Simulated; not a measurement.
# ZnSe: Ga on a Zn site

Computed with DFT PBE, scalar-relativistic, plane waves, PAW. Run with 420 eV cutoff, 2×2×2 k-mesh, shifted by half a step, Gaussian smearing of 0.01 eV, collinear spin in charge 0 alone.

Host crystal, relaxed:

```yaml
crystal:
  lattice:
    - [0.00000, 2.86588, 2.86588]
    - [2.86588, 0.00000, 2.86588]
    - [2.86588, 2.86588, 0.00000]
  atoms:
    - { symbol: Zn, position: [0.00000, 0.00000, 0.00000] }
    - { symbol: Se, position: [0.75000, 0.75000, 0.75000] }
```

Supercell of 32 atoms, rows in host cell vectors: 1 -3 1; -3 1 1; 1 1 -3. Atoms relax at the host's cell, keeping the symmetry that the supercell leaves at the site. The cell is small, so energies carry finite-size errors of tenths of an eV. The host's Kohn–Sham gap is 1.15 eV.

Defect: Ga on a Zn site at (0.000, 0.000, 0.000) of the host cell, charge 0.

(1) Give the relaxed supercell.

Answers

(1)
```
CELL_PARAMETERS angstrom
-5.73176 5.73176 -5.73176
5.73176 -5.73176 -5.73176
-5.73176 -5.73176 5.73176
ATOMIC_POSITIONS crystal
Ga 0.50000 0.25000 0.25000
Zn 0.24739 0.25000 0.50187
Zn 0.00000 0.25000 0.75000
Zn 0.75187 0.99739 0.25000
Zn 0.75187 0.25000 0.99739
Zn 0.50000 0.99739 0.50187
Zn 0.24813 0.99813 0.74552
Zn 0.00000 0.75000 0.25000
Zn 0.99552 0.99813 0.99813
Zn 0.75261 0.75448 0.50261
Zn 0.50000 0.75000 0.75000
Zn 0.24739 0.50187 0.25000
Zn 0.24813 0.74552 0.99813
Zn 0.00448 0.50261 0.50261
Zn 0.75261 0.50261 0.75448
Zn 0.50000 0.50187 0.99739
Se 0.50000 0.98865 0.25000
Se 0.24961 0.99961 0.49763
Se 0.00198 0.00237 0.75198
Se 0.75039 0.74802 0.25000
Se 0.74763 0.99961 0.99961
Se 0.50000 0.74802 0.50039
Se 0.25237 0.75198 0.75198
Se 0.99802 0.50039 0.25000
Se 0.00198 0.75198 0.00237
Se 0.76135 0.51135 0.51135
Se 0.50000 0.50039 0.74802
Se 0.23865 0.25000 0.25000
Se 0.24961 0.49763 0.99961
Se 0.99802 0.25000 0.50039
Se 0.75039 0.25000 0.74802
Se 0.50000 0.25000 0.98865
```
Around the defect: 4 Se at 2.60 Å. The run ended with a moment of 0.50 μB, which may not be the ground spin state.

Cost: 4 runs of about 23 core-minutes in all, on Intel Xeon Platinum 8488C (Sapphire Rapids) (shared hosts).